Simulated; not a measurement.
# Li2Se (Fm-3m): further runs

One crystal, Li2Se, is run at these levels: PBEsol; tasks: band structure.

Everything below comes from runs of the program. Logs are shortened: lines on timing, memory, paths and dates and some standing lists are left out, and cuts for length are marked.

**1. The structure**

It takes space group Fm-3m (No. 225, cubic). The conventional cell has a = 6.005 Å, b = 6.005 Å, c = 6.005 Å, α = 90.00°, β = 90.00°, γ = 90.00°. Se (site symmetry m-3m) has 8 Li at 2.60 Å as nearest neighbours. Li (site symmetry -43m) is surrounded by 4 Se at 2.60 Å.

**2. Band structure, PBEsol**

Input file input.yaml:

```yaml
crystal:
  lattice:
    - [0.0, 3.0025, 3.0025]
    - [3.0025, 0.0, 3.0025]
    - [3.0025, 3.0025, 0.0]
  atoms:
    - { symbol: Se, position: [0.0, 0.0, 0.0] }
    - { symbol: Li, position: [0.75, 0.75, 0.75] }
    - { symbol: Li, position: [0.25, 0.25, 0.25] }
kpoints:
  mp_grid: { grid: [8, 8, 8] }
  band_path:
    path:
      - [0.0, 0.0, 0.0]
      - [0.5, 0.0, 0.5]
      - [0.5, 0.25, 0.75]
      - [0.375, 0.375, 0.75]
      - [0.0, 0.0, 0.0]
      - [0.5, 0.5, 0.5]
      - [0.625, 0.25, 0.625]
      - [0.5, 0.25, 0.75]
    npoints: 10
scf:
  occupations: { method: fermi_dirac, width: 0.05 }
hamiltonian:
  xc: pbesol
  pseudopotentials: { kind: all_electron, lapw: { basis_error: 0.002 } }
output:
  forces: true
  stress: true
  eigenvalues: true
```

Potentials or basis: all-electron LAPW, scalar-relativistic.

Command:

```sh
> dft run input.yaml --threads 2 --pin off --max-ram 8192MiB --backend cpu --events-out ev --progress --plain --runs-dir out
```

Standard output:

```text
Warning: RAYON_NUM_THREADS=2 ignored (pool sized by the plan → 2); use --threads N
LAPW: plane waves up to 6.285 Å⁻¹, error target 2.0e-3 eV per atom; small_component_spin mean_spin; Li in spheres of 1.101 Å, 3 of its electrons in bands, Dirac shells []; Se in spheres of 1.499 Å, 24 of its electrons in bands, Dirac shells [] (how accurate: hamiltonian.pseudopotentials.lapw.basis_error, Limitations)
Engine: dft, x86_64-unknown-linux-gnu
Pseudopotentials: kind: all_electron
Pseudopotential: Se, LAPW, valence charge 24, lapw/all_electron/scalar/gaussian/Se, Koelling and Harmon's equation, gaussian nucleus
Pseudopotential: Li, LAPW, valence charge 3, lapw/all_electron/scalar/gaussian/Li, Koelling and Harmon's equation, gaussian nucleus
Functional definition: PBEsol
  exchange = pbesol_x
  correlation = pbesol_c
Crystal: 3 atoms, lattice volume = 54.135 Å³
Basis set: ecut = 150.50283728954264 eV, 259 PW (Γ), exchange–correlation at level 2
Bands: 19, of which v1, the nominal top of the filled ones, is band 15 counted from 1 (14 counted from 0)
Symmetry: 48 space group operations
Space group: Fm-3m (ITA 225), of the structure as read, at distance tolerance 3.8e-5 Å
k-points: 29 of 512
Non-local potential: Se, projectors of the file, none
Non-local potential: Li, projectors of the file, none
Initial density: superposition of atomic densities (chi_scale 0.1, normalization cell, long waves kept (reshape's long-wave potential 0.00 eV rms))
Initial wavefunctions: plane waves of lowest kinetic energy (no species holds an atomic orbital)
Functional: x = pbesol(κ = 0.804, μ = 0.12345679012345678), c = pbesol(β = 0.046)
iter 1 solved again at ethr=1.85e-3 eV; its pass at ethr=1.00e-1 eV (dr2=5.55e-1 eV) is discarded
SCF iter   1: F=—  HF=-66490.747945 eV  |F-HF|=—  |Δ(HF+E_count)|=         —  Δρ=2.10e-2  dr2=5.55e-1  ethr=1.85e-3  ⟨swp⟩=2.0  Hψ=3604  notcnv=0
preconditioner: auto → none  [insulator: Δε(μ)=3.354 eV  Ē_g=10.679 eV  σ=0.050 eV  W_gap=1.00  n_scr=14 (ndim 8)  ℏωp=14.3 eV  f_vac=0.000  D(μ)=0.00/eV (n_scr^D=0)  ε∞_Penn≈2.8]
iter 2 solved again at ethr=1.03e-4 eV; its pass at ethr=1.85e-3 eV (dr2=3.10e-2 eV) is discarded
SCF iter   2: F=—  HF=-66490.576507 eV  |F-HF|=—  |Δ(HF+E_count)|=   1.71e-1  Δρ=5.27e-3  dr2=3.10e-2  ethr=1.03e-4  ⟨swp⟩=2.0  Hψ=2778  notcnv=0
SCF iter   3: F=—  HF=-66490.575265 eV  |F-HF|=—  |Δ(HF+E_count)|=         —  Δρ=2.62e-3  dr2=8.35e-3  ethr=1.03e-4  ⟨swp⟩=2.0  Hψ=1614  notcnv=0
the basis was enlarged: its passes take 94.0 KiB over the memory plan, 2 of 2 planned eigensolver slots
SCF iter   4: F=—  HF=-66490.576186 eV  |F-HF|=—  |Δ(HF+E_count)|=   9.21e-4  Δρ=4.21e-4  dr2=1.75e-4  ethr=2.78e-5  ⟨swp⟩=2.0  Hψ=1540  notcnv=0
SCF iter   5: F=—  HF=-66490.576234 eV  |F-HF|=—  |Δ(HF+E_count)|=   4.87e-5  Δρ=6.80e-5  dr2=3.42e-6  ethr=5.85e-7  ⟨swp⟩=2.9  Hψ=1568  notcnv=0
SCF iter   6: F=—  HF=-66490.576238 eV  |F-HF|=—  |Δ(HF+E_count)|=   4.07e-6  Δρ=1.43e-5  dr2=2.34e-7  ethr=1.14e-8  ⟨swp⟩=3.0  Hψ=1631  notcnv=0
SCF iter   7: F=-66490.576238 eV  HF=-66490.576238 eV  |F-HF|=0.00e0  |Δ(HF+E_count)|=   9.07e-8  Δρ=8.31e-7  dr2=2.44e-10  ethr=7.81e-10  ⟨swp⟩=2.0  Hψ=1537  notcnv=0
SCF 1 converged in 7 iterations: F = -66490.576238 eV  dr2 = 2.44e-10
NSCF: frozen V_eff on 71 k-points
SCF converged after 7 iterations
Free energy (F): -66490.576238 eV
Harris-Foulkes:  -66490.576238 eV  (|F-HF|=0.00e0)
Internal energy: -66490.576238 eV  (E = F + TS)
E sigma→0 (E₀):  -66490.576238 eV
Fermi energy:    4.945963 eV
--- Per-component energies (eV) ---
  E_band       = -1840.325926
  E_kinetic    = 68045.064698
  E_xc         = -2450.204853
  E_electrostatic = -132085.436083  (all electrons and nuclei)
  E_smearing   = -0.000000  (= −TS)
  E_closure    = 0.000000  (closes the sum)
  E_atoms      = -66479.032278  (free atoms, spherical and without spin; not in F)
  Σ components = -66490.576238   (vs F -66490.576238, Δ=0.00e0)
  Basis errors (estimates in eV, not in F): energy 8.6e-4 per atom: plane waves 7.9e-4 (4.4e-4 summed), levels above the bands 5.7e-57, relativity 1.8e-8, radial functions 7.0e-5, core shells 1.3e-14; eigenvalues (radial functions only) 3.0e-5; not estimated: angular momenta, meshes, grids; target (lapw.basis_error) 2.0e-3; muffin-tin radii Li 1.101 Å, Se 1.499 Å
--- Forces (eV/Å), atoms counted from 1 ---
  atom   1  Se     0.00000000     0.00000000     0.00000000
  atom   2  Li    -0.00000000     0.00000000    -0.00000000
  atom   3  Li    -0.00000000     0.00000000    -0.00000000
  max |Σ_I F_I| component: 2.08e-17 eV/Å
--- Stress (GPa, compression-positive) ---
       -1.001339      -0.000000       0.000000
       -0.000000      -1.001339       0.000000
        0.000000       0.000000      -1.001339
  P = ⅓ Tr σ = -1.0013 GPa (-10.013 kbar)
--- Band table (eV; the first three rows and the last of 29) ---
  k-point 0: bands = ["-202.0301", "-141.6943", "-141.6943", "-141.6943", "-42.1339", "-42.1339", "-42.1339", "-42.1296", "-42.1296", "-40.5574", "-40.5320", "-7.9087", "3.5043", "3.5043", "3.5043", "6.7390", "9.0798", "9.0798", "9.0798"]
  k-point 1: bands = ["-202.0301", "-141.6943", "-141.6943", "-141.6943", "-42.1340", "-42.1339", "-42.1339", "-42.1296", "-42.1296", "-40.5562", "-40.5327", "-7.8604", "2.8379", "3.4115", "3.4115", "7.2421", "9.3089", "9.3089", "9.4414"]
  k-point 2: bands = ["-202.0301", "-141.6943", "-141.6943", "-141.6943", "-42.1342", "-42.1338", "-42.1338", "-42.1296", "-42.1296", "-40.5532", "-40.5351", "-7.7375", "1.7215", "3.2126", "3.2126", "7.9131", "9.6163", "9.6163", "10.3120"]
  k-point 28: bands = ["-202.0301", "-141.6943", "-141.6943", "-141.6943", "-42.1342", "-42.1342", "-42.1337", "-42.1296", "-42.1296", "-40.5435", "-40.5435", "-7.4296", "1.5899", "1.5899", "1.7244", "8.5353", "9.7945", "11.5001", "11.5001"]
```

It took 3.5 s on 2 threads of Intel Xeon 6975P-C (Granite Rapids), shared host; peak memory 0.28 GiB.

What came out:

```
Free energy             : -66490.5762 eV
Pressure                : -1.0 GPa
Band gap on the k mesh  : 2.84 eV, indirect (least direct gap 3.23 eV)
Band gap along the path : 2.84 eV, indirect (least direct gap 3.23 eV)
```

Levels at the corners of the path, in eV from the valence-band top:
```tsv
point	band 12	band 13	band 14	band 15	band 16	band 17	band 18	band 19
Γ	-11.41	0.00	0.00	0.00	3.23	5.58	5.58	5.58
X	-10.94	-2.29	-1.45	-1.45	2.84	6.12	10.22	10.22
W	-10.93	-1.91	-1.91	-1.78	5.03	6.29	8.00	8.00
K	-10.95	-2.11	-2.08	-1.18	3.99	7.19	8.35	8.85
Γ	-11.41	0.00	0.00	0.00	3.23	5.58	5.58	5.58
L	-11.05	-2.93	-0.53	-0.53	5.02	5.90	5.90	7.78
U	-10.95	-2.11	-2.08	-1.18	3.99	7.19	8.35	8.85
W	-10.93	-1.91	-1.91	-1.78	5.03	6.29	8.00	8.00
```

**3. Band structure, PBEsol**

input.yaml, as its differences from that of step 2:

```diff
@@ -26,3 +26,6 @@
   xc: pbesol
-  pseudopotentials: { kind: all_electron, lapw: { basis_error: 0.002 } }
+  pseudopotentials:
+    kind: all_electron
+    lapw: { basis_error: 0.002 }
+    relativity: none
 output:
```

Potentials or basis: all-electron LAPW, non-relativistic.

Command:

```sh
> dft run input.yaml --threads 2 --pin off --max-ram 8192MiB --backend cpu --events-out ev --progress --plain --runs-dir out
```

Standard output:

```text
Warning: RAYON_NUM_THREADS=2 ignored (pool sized by the plan → 2); use --threads N
LAPW: plane waves up to 6.275 Å⁻¹, error target 2.0e-3 eV per atom; Li in spheres of 1.102 Å, 3 of its electrons in bands, Dirac shells []; Se in spheres of 1.498 Å, 24 of its electrons in bands, Dirac shells [] (how accurate: hamiltonian.pseudopotentials.lapw.basis_error, Limitations)
[... 2 set-up lines as earlier in the session ...]
Pseudopotential: Se, LAPW, valence charge 24, lapw/all_electron/none/Se, Schrödinger's equation, point nucleus
Pseudopotential: Li, LAPW, valence charge 3, lapw/all_electron/none/Li, Schrödinger's equation, point nucleus
[... 3 set-up lines as earlier in the session ...]
Crystal: 3 atoms, lattice volume = 54.135 Å³
Basis set: ecut = 150.00129915446797 eV, 229 PW (Γ), exchange–correlation at level 2
Bands: 19, of which v1, the nominal top of the filled ones, is band 15 counted from 1 (14 counted from 0)
[... 2 set-up lines as earlier in the session ...]
k-points: 29 of 512
[... 5 set-up lines as earlier in the session ...]
iter 1 solved again at ethr=1.85e-3 eV; its pass at ethr=1.00e-1 eV (dr2=5.56e-1 eV) is discarded
SCF iter   1: F=—  HF=-65708.753772 eV  |F-HF|=—  |Δ(HF+E_count)|=         —  Δρ=2.10e-2  dr2=5.56e-1  ethr=1.85e-3  ⟨swp⟩=2.0  Hψ=3609  notcnv=0
preconditioner: auto → none  [insulator: Δε(μ)=3.407 eV  Ē_g=10.568 eV  σ=0.050 eV  W_gap=1.00  n_scr=14 (ndim 8)  ℏωp=14.3 eV  f_vac=0.000  D(μ)=0.00/eV (n_scr^D=0)  ε∞_Penn≈2.8]
iter 2 solved again at ethr=1.06e-4 eV; its pass at ethr=1.85e-3 eV (dr2=3.17e-2 eV) is discarded
SCF iter   2: F=—  HF=-65708.583723 eV  |F-HF|=—  |Δ(HF+E_count)|=   1.70e-1  Δρ=5.34e-3  dr2=3.17e-2  ethr=1.06e-4  ⟨swp⟩=2.0  Hψ=2779  notcnv=0
SCF iter   3: F=—  HF=-65708.582860 eV  |F-HF|=—  |Δ(HF+E_count)|=         —  Δρ=2.61e-3  dr2=8.26e-3  ethr=1.06e-4  ⟨swp⟩=2.0  Hψ=1613  notcnv=0
the basis was enlarged: its passes take 89.0 KiB over the memory plan, 2 of 2 planned eigensolver slots
SCF iter   4: F=—  HF=-65708.583911 eV  |F-HF|=—  |Δ(HF+E_count)|=   1.05e-3  Δρ=4.11e-4  dr2=1.66e-4  ethr=2.75e-5  ⟨swp⟩=2.0  Hψ=1546  notcnv=0
SCF iter   5: F=—  HF=-65708.583959 eV  |F-HF|=—  |Δ(HF+E_count)|=   4.89e-5  Δρ=6.78e-5  dr2=3.34e-6  ethr=5.52e-7  ⟨swp⟩=2.9  Hψ=1574  notcnv=0
SCF iter   6: F=—  HF=-65708.583964 eV  |F-HF|=—  |Δ(HF+E_count)|=   4.25e-6  Δρ=1.44e-5  dr2=2.40e-7  ethr=1.11e-8  ⟨swp⟩=3.0  Hψ=1636  notcnv=0
SCF iter   7: F=-65708.583964 eV  HF=-65708.583964 eV  |F-HF|=1.31e-10  |Δ(HF+E_count)|=   9.01e-8  Δρ=8.51e-7  dr2=2.83e-10  ethr=8.01e-10  ⟨swp⟩=2.0  Hψ=1537  notcnv=0
SCF 1 converged in 7 iterations: F = -65708.583964 eV  dr2 = 2.83e-10
NSCF: frozen V_eff on 71 k-points
SCF converged after 7 iterations
Free energy (F): -65708.583964 eV
Harris-Foulkes:  -65708.583964 eV  (|F-HF|=1.31e-10)
Internal energy: -65708.583964 eV  (E = F + TS)
E sigma→0 (E₀):  -65708.583964 eV
Fermi energy:    4.997121 eV
--- Per-component energies (eV) ---
  E_band       = -1827.696219
  E_kinetic    = 65658.823984
  E_xc         = -2419.638670
  E_electrostatic = -128947.769277  (all electrons and nuclei)
  E_smearing   = -0.000000  (= −TS)
  E_closure    = 0.000000  (closes the sum)
  E_atoms      = -65696.973889  (free atoms, spherical and without spin; not in F)
  Σ components = -65708.583964   (vs F -65708.583964, Δ=0.00e0)
  Basis errors (estimates in eV, not in F): energy 8.6e-4 per atom: plane waves 7.9e-4 (4.3e-4 summed), levels above the bands 1.2e-56, relativity 0.0e0, radial functions 7.1e-5, core shells 2.6e-15; eigenvalues (radial functions only) 3.0e-5; not estimated: angular momenta, meshes, grids; target (lapw.basis_error) 2.0e-3; muffin-tin radii Li 1.102 Å, Se 1.498 Å
--- Forces (eV/Å), atoms counted from 1 ---
  atom   1  Se     0.00000000    -0.00000000     0.00000000
  atom   2  Li    -0.00000000    -0.00000000     0.00000000
  atom   3  Li    -0.00000000    -0.00000000     0.00000000
  max |Σ_I F_I| component: 1.27e-17 eV/Å
--- Stress (GPa, compression-positive) ---
       -0.871484      -0.000000       0.000000
       -0.000000      -0.871484       0.000000
        0.000000       0.000000      -0.871484
  P = ⅓ Tr σ = -0.8715 GPa (-8.715 kbar)
--- Band table (eV; the first three rows and the last of 29) ---
  k-point 0: bands = ["-194.7242", "-140.1137", "-140.1137", "-140.1137", "-43.4308", "-43.4308", "-43.4308", "-43.4267", "-43.4267", "-40.4911", "-40.4658", "-7.3935", "3.5252", "3.5252", "3.5252", "7.0371", "9.0792", "9.0792", "9.0792"]
  k-point 1: bands = ["-194.7242", "-140.1137", "-140.1137", "-140.1137", "-43.4309", "-43.4308", "-43.4308", "-43.4267", "-43.4267", "-40.4901", "-40.4666", "-7.3402", "2.8753", "3.4320", "3.4320", "7.5069", "9.3090", "9.3090", "9.4484"]
  k-point 2: bands = ["-194.7242", "-140.1137", "-140.1137", "-140.1137", "-43.4310", "-43.4308", "-43.4308", "-43.4267", "-43.4267", "-40.4871", "-40.4690", "-7.2038", "1.7594", "3.2323", "3.2323", "8.1263", "9.6178", "9.6178", "10.3466"]
  k-point 28: bands = ["-194.7242", "-140.1137", "-140.1137", "-140.1137", "-43.4310", "-43.4310", "-43.4307", "-43.4267", "-43.4267", "-40.4775", "-40.4775", "-6.8576", "1.6070", "1.6070", "1.7428", "8.5684", "9.9405", "11.4975", "11.4975"]
```

It took 2.9 s on 2 threads of Intel Xeon 6975P-C (Granite Rapids), shared host; peak memory 0.28 GiB.

What came out:

```
Free energy             : -65708.5840 eV
Pressure                : -0.9 GPa
Band gap on the k mesh  : 2.90 eV, indirect (least direct gap 3.51 eV)
Band gap along the path : 2.90 eV, indirect (least direct gap 3.51 eV)
```

Levels at the corners of the path, in eV from the valence-band top:
| point | band 11 | band 12 | band 13 | band 14 | band 15 | band 16 | band 17 | band 18 | band 19 |
| --- | --- | --- | --- | --- | --- | --- | --- | --- | --- |
| Γ | -43.99 | -10.92 | 0.00 | 0.00 | 0.00 | 3.51 | 5.55 | 5.55 | 5.55 |
| X | -44.00 | -10.39 | -2.30 | -1.45 | -1.45 | 2.90 | 6.10 | 10.26 | 10.26 |
| W | -44.00 | -10.38 | -1.92 | -1.92 | -1.78 | 5.04 | 6.42 | 7.97 | 7.97 |
| K | -44.00 | -10.40 | -2.12 | -2.08 | -1.18 | 4.04 | 7.17 | 8.48 | 8.86 |
| Γ | -43.99 | -10.92 | 0.00 | 0.00 | 0.00 | 3.51 | 5.55 | 5.55 | 5.55 |
| L | -44.00 | -10.51 | -2.94 | -0.53 | -0.53 | 5.17 | 5.88 | 5.88 | 7.82 |
| U | -44.00 | -10.40 | -2.12 | -2.08 | -1.18 | 4.04 | 7.17 | 8.48 | 8.86 |
| W | -44.00 | -10.38 | -1.92 | -1.92 | -1.78 | 5.04 | 6.42 | 7.97 | 7.97 |

Caveat: relativity is left out, which matters for the heavier elements. As with any semilocal functional, this PBEsol gap is likely too small.

**4. Band structure, PBEsol**

input.yaml, as its differences from that of step 3:

```diff
@@ -26,6 +26,3 @@
   xc: pbesol
-  pseudopotentials:
-    kind: all_electron
-    lapw: { basis_error: 0.002 }
-    relativity: none
+  pseudopotentials: { kind: all_electron, datasets: crystal }
 output:
@@ -34 +31,3 @@
   eigenvalues: true
+  elf: true
+  volumetric_format: npy
```

Potentials or basis: all-electron PAW datasets made for the crystal.

Command:

```sh
> dft run input.yaml --threads 2 --pin off --max-ram 8192MiB --backend cpu --events-out ev --progress --plain --runs-dir out
```

Wall time 2.3 s (2 threads of Intel Xeon 6975P-C (Granite Rapids), shared host); peak memory 0.41 GiB.

It converged, with:

```yaml
Free_energy: -66490.5780 eV
Pressure: -1.0 GPa
Band_gap_on_the_k_mesh: 2.84 eV, indirect (least direct gap 3.23 eV)
Band_gap_along_the_path: 2.84 eV, indirect (least direct gap 3.23 eV)
```

Levels at the corners of the path, in eV from the valence-band top:
| point | band 1 | band 2 | band 3 | band 4 | band 5 | band 6 | band 7 | band 8 |
| --- | --- | --- | --- | --- | --- | --- | --- | --- |
| Γ | -11.41 | 0.00 | 0.00 | 0.00 | 3.23 | 5.58 | 5.58 | 5.58 |
| X | -10.94 | -2.29 | -1.45 | -1.45 | 2.84 | 6.12 | 10.22 | 10.22 |
| W | -10.93 | -1.91 | -1.91 | -1.78 | 5.03 | 6.29 | 8.00 | 8.00 |
| K | -10.95 | -2.11 | -2.08 | -1.18 | 3.99 | 7.19 | 8.35 | 8.85 |
| Γ | -11.41 | 0.00 | 0.00 | 0.00 | 3.23 | 5.58 | 5.58 | 5.58 |
| L | -11.05 | -2.93 | -0.53 | -0.53 | 5.02 | 5.90 | 5.90 | 7.78 |
| U | -10.95 | -2.11 | -2.08 | -1.18 | 3.99 | 7.19 | 8.35 | 8.85 |
| W | -10.93 | -1.91 | -1.91 | -1.78 | 5.03 | 6.29 | 8.00 | 8.00 |

**5. Band structure, PBEsol**

input.yaml, as its differences from that of step 4:

```diff
@@ -26,3 +26,6 @@
   xc: pbesol
-  pseudopotentials: { kind: all_electron, datasets: crystal }
+  pseudopotentials:
+    kind: all_electron
+    lapw: { basis_error: 0.002 }
+    dirac_shells: { Se: ["3p"] }
 output:
@@ -31,3 +34 @@
   eigenvalues: true
-  elf: true
-  volumetric_format: npy
```

Potentials or basis: all-electron LAPW, inner shells corrected to Dirac's equation.

Command:

```sh
> dft run input.yaml --threads 2 --pin off --max-ram 8192MiB --backend cpu --events-out ev --progress --plain --runs-dir out
```

Run time: 2.9 s. Hardware: 2 threads of Intel Xeon 6975P-C (Granite Rapids), shared host; peak memory 0.29 GiB.

The run converged. Its results:

```
Free energy             : -66494.5501 eV
Pressure                : -1.0 GPa
Band gap on the k mesh  : 2.84 eV, indirect (least direct gap 3.23 eV)
Band gap along the path : 2.84 eV, indirect (least direct gap 3.23 eV)
```

Levels at the corners of the path, in eV from the valence-band top:
```tsv
point	band 12	band 13	band 14	band 15	band 16	band 17	band 18	band 19
Γ	-11.41	0.00	0.00	0.00	3.23	5.58	5.58	5.58
X	-10.94	-2.29	-1.45	-1.45	2.84	6.12	10.22	10.22
W	-10.93	-1.91	-1.91	-1.78	5.03	6.29	8.00	8.00
K	-10.95	-2.11	-2.08	-1.18	3.99	7.19	8.35	8.85
Γ	-11.41	0.00	0.00	0.00	3.23	5.58	5.58	5.58
L	-11.05	-2.93	-0.53	-0.53	5.02	5.90	5.90	7.78
U	-10.95	-2.11	-2.08	-1.18	3.99	7.19	8.35	8.85
W	-10.93	-1.91	-1.91	-1.78	5.03	6.29	8.00	8.00
```

As with any semilocal functional, this PBEsol gap is likely too small.

**6. Overview**

| potentials or basis | cutoff (eV) | basis error allowed | gap on the mesh (eV) | pressure (GPa) |
| --- | --- | --- | --- | --- |
| all-electron LAPW, scalar-relativistic | 151 | 0.002 eV/atom | 2.84 | -1.0 |
| all-electron LAPW, non-relativistic | 150 | 0.002 eV/atom | 2.90 | -0.9 |
| all-electron PAW datasets made for the crystal | 160 | - | 2.84 | -1.0 |
| all-electron LAPW, inner shells corrected to Dirac's equation | 151 | 0.002 eV/atom | 2.84 | -1.0 |

Alike in all rows: task band structure; level PBEsol; no spin polarisation; cell as given; k mesh 8 × 8 × 8; smearing fermi-dirac 0.05 eV.

Caveats: relativity is left out, which matters for the heavier elements (some runs).

Compare energies only between runs with the same functional and basis.
